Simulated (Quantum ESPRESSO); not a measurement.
# HfB (P1) in Quantum ESPRESSO: further runs, part 3 of 3

Quantum ESPRESSO 7.5. Earlier steps stand in the parts before.

### Step 4. Single point, PBE+D3M

Contents of pw.in:

```
&CONTROL
  calculation = 'scf'
  prefix = 'pwscf'
  outdir = './tmp'
  pseudo_dir = './pseudo'
  tprnfor = .true.
  tstress = .true.
  disk_io = 'nowf'
/
&SYSTEM
  ibrav = 0
  nat = 4
  ntyp = 2
  ecutwfc = 36
  ecutrho = 216
  nbnd = 22
  occupations = 'smearing'
  smearing = 'fd'
  degauss = 0.00367493
  vdw_corr = 'grimme-d3'
  dftd3_version = 5
/
&ELECTRONS
  conv_thr = 8d-10
  electron_maxstep = 120
  mixing_beta = 0.5
/
ATOMIC_SPECIES
Hf   178.4900 Hf.GGA_PBE-JTH.UPF
B     10.8100 B.GGA_PBE-JTH.UPF
CELL_PARAMETERS angstrom
   0.0000000000   -2.3100000000   -2.3100000000
  -2.3100000000    0.0000000000   -2.3100000000
   2.3100000000    2.3100000000   -4.6200000000
ATOMIC_POSITIONS crystal
Hf     0.8538093400    0.6632649900    0.6869591400
Hf     0.1461906600    0.3367350100    0.3130408600
B      0.3814757100    0.5393507700    0.4673445000
B      0.1185242900    0.9606492300    0.0326555000
K_POINTS automatic
10 10 5 0 0 0
```

Potentials or basis: JTH 2.0 PBE.

Started as:

```bash
$ OMP_NUM_THREADS=1 pw.x -in pw.in > pw.out
```

pw.out:

```text
This program is part of the open-source Quantum ESPRESSO suite
     for quantum simulation of materials; please cite
         "P. Giannozzi et al., J. Phys.:Condens. Matter 21 395502 (2009);
         "P. Giannozzi et al., J. Phys.:Condens. Matter 29 465901 (2017);
         "P. Giannozzi et al., J. Chem. Phys. 152 154105 (2020);
     in publications or presentations arising from this work. More details at

     file Hf.GGA_PBE-JTH.UPF: wavefunction(s)  5S 5P 6P 5D 0D renormalized
     file B.GGA_PBE-JTH.UPF: wavefunction(s)  2S 0S 2P 0P renormalized

     G-vector sticks info
     --------------------
     sticks:   dense  smooth     PW     G-vecs:    dense   smooth      PW
     Sum         571     379    121                17801     9759    1853

     Using Slab Decomposition

     bravais-lattice index     =            0
     lattice parameter (alat)  =       6.1734  a.u.
     unit-cell volume          =     332.7304 (a.u.)^3
     number of atoms/cell      =            4
     number of atomic types    =            2
     number of electrons       =        30.00
     number of Kohn-Sham states=           22
     kinetic-energy cutoff     =      36.0000  Ry
     charge density cutoff     =     216.0000  Ry
     scf convergence threshold =      8.0E-10
     mixing beta               =       0.5000
     number of iterations used =            8  plain     mixing
     Exchange-correlation= SLA PW PBX PBC
                           (   1   4   3   4   0   0   0)

     celldm(1)=   6.173420  celldm(2)=   0.000000  celldm(3)=   0.000000
     celldm(4)=   0.000000  celldm(5)=   0.000000  celldm(6)=   0.000000

[... 76 lines left out ...]

     Number of k-points >= 100: set verbosity='high' to print them.

     Dense  grid:    17801 G-vectors     FFT dimensions: (  30,  30,  54)

     Smooth grid:     9759 G-vectors     FFT dimensions: (  24,  24,  45)

     Check: negative core charge=   -0.000005

     Initial potential from superposition of free atoms

     starting charge      29.9956, renormalised to      30.0000
     Starting wfcs are   52 randomized atomic wfcs

     Self-consistent Calculation

     iteration #  1     ecut=    36.00 Ry     beta= 0.50
     Davidson diagonalization with overlap
     ethr =  1.00E-02,  avg # of iterations =  2.0

     total energy              =   -1414.68757013 Ry
     estimated scf accuracy    <       1.54809809 Ry
[... 64 lines left out ...]
     iteration # 11     ecut=    36.00 Ry     beta= 0.50
     Davidson diagonalization with overlap
     ethr =  8.83E-12,  avg # of iterations =  3.6

     End of self-consistent calculation

     Number of k-points >= 100: set verbosity='high' to print the bands.

     the Fermi energy is    16.0166 ev

!    total energy              =   -1415.34246473 Ry
     total all-electron energy =     -1415.342465 Ry
     estimated scf accuracy    <          3.4E-10 Ry
     smearing contrib. (-TS)   =      -0.00133603 Ry
     internal energy E=F+TS    =   -1415.34112870 Ry

     The total energy is F=E-TS. E is the sum of the following terms:
     one-electron contribution =     -36.81051122 Ry
     hartree contribution      =      33.79683582 Ry
     xc contribution           =     -58.79444681 Ry
     ewald contribution        =    -166.97688188 Ry
     DFT-D3 Dispersion         =      -0.58361803 Ry
     one-center paw contrib.   =   -1185.97250659 Ry

     convergence has been achieved in  11 iterations

     Forces acting on atoms (cartesian axes, Ry/au):

     atom    1 type  1   force =     0.07752304    0.55560183   -0.18443473
     atom    2 type  1   force =     0.02488735   -0.10145599    0.56441388
     atom    3 type  2   force =    -0.03683575   -0.41666245   -0.40857610
     atom    4 type  2   force =    -0.06557464   -0.03748339    0.02859695

     Total force =     1.013221     Total SCF correction =     0.000022

     Computing stress (Cartesian axis) and pressure

          total   stress  (Ry/bohr**3)                   (kbar)     P=      344.70
  -0.00043329   0.00092532   0.00038428          -63.74      136.12       56.53
   0.00092532   0.00382778  -0.00089829          136.12      563.09     -132.14
   0.00038428  -0.00089829   0.00363516           56.53     -132.14      534.75

=------------------------------------------------------------------------------=
   JOB DONE.
=------------------------------------------------------------------------------=
```

Run time: 2.7 min. Hardware: 1 thread of Intel Xeon Platinum 8488C (Sapphire Rapids), shared host; peak memory 0.28 GiB.

What came out:

```
Free energy            : -19256.7152 eV
Pressure               : 34.5 GPa
Largest force          : 15.183 eV/Å
Band gap on the k mesh : none (metal or under the smearing width)
```

Forces in eV/Å, atoms in the order of the input:
```
Hf    1.993  14.285  -4.742
Hf    0.640  -2.609  14.512
B    -0.947 -10.713 -10.505
B    -1.686  -0.964   0.735
```

Levels at points of the mesh, in eV from the Fermi level:
```tsv
k point	band 13	band 14	band 15	band 16	band 17	band 18
(0.00, 0.00, 0.00)	-2.88	0.17	0.86	1.14	1.72	2.48
(0.00, -0.50, 0.00)	-2.61	-2.37	-0.63	0.17	1.20	4.37
(-0.50, -0.50, 0.00)	-2.09	-0.89	-0.28	0.20	2.12	3.13
(0.50, 0.00, 0.00)	-2.68	-1.43	0.14	0.49	2.09	3.69
(-0.50, -0.50, -0.50)	-2.18	-1.70	-0.57	0.63	2.52	3.85
(0.00, -0.50, -0.50)	-2.18	-1.68	-0.48	-0.03	2.36	4.14
(-0.50, 0.00, -0.50)	-2.37	-1.80	-0.27	0.85	2.22	3.83
```

Caveat: the cutoff is low for these files, which shifts pressure and relaxed volume; the pressure on the cell as given is tens of GPa; pairwise dispersion overbinds metals, which lowers pressure and volume; forces of over 1 eV/Å show positions far from the minimum, so gaps and moduli don't describe the material at rest. Spin-orbit coupling is left out, which matters for the levels of Hf.

### Step 5. The reference run

An earlier run on the cell as given: functional PBE; potentials or basis SSSP 1.3 efficiency PBE; cutoff 816 eV; density cutoff 5987 eV; k mesh 10 × 10 × 5; occupations fermi-dirac, width 0.05 eV; no spin polarisation.

- Pressure: 77.7 GPa
- Largest force: 19.215 eV/Å
- Band gap on the k mesh: none (metal or under the smearing width)

### Step 6. The runs side by side

```tsv
task	level	potentials or basis	cell	k mesh	cutoff (eV)	smearing	mixing beta	SCF threshold	ASE optimiser	other keys	mesh quality	gap on the mesh (eV)	pressure (GPa)	largest force (eV/Å)
single point	PBE	SSSP 1.3 efficiency PBE	as given	10 × 10 × 5	816	fermi-dirac 0.05 eV	0.5	8e-10 Ry	-	-	not flagged	none	77.7	19.22
relaxation of the atoms	PBE+D2	GBRV 1.5 PBEsol	atoms relaxed	4 × 4 × 2	612	gaussian 0.2 eV	0.1	1e-06 Ry	BFGSLineSearch	mixing_beta = 0.1; conv_thr = 1e-06	coarse	none	26.9	0.02
single point	PBE+D3M	JTH 2.0 PBE	as given	10 × 10 × 5	490	fermi-dirac 0.05 eV	0.5	8e-10 Ry	-	-	not flagged	none	34.5	15.18
```

Alike in all rows: no spin polarisation.

Caveats: some runs use coarse meshes; the pressure on the cell as given is tens of GPa (some runs); forces of over 1 eV/Å show positions far from the minimum, so gaps and moduli don't describe the material at rest (some runs); pairwise dispersion overbinds metals, which lowers pressure and volume (some runs); the potentials were made for another functional, which shifts forces and pressure (some runs); the cutoff is low for these files, which shifts pressure and relaxed volume (some runs).

Total energies depend on the potentials used, so only differences within one code and one set of settings carry meaning.
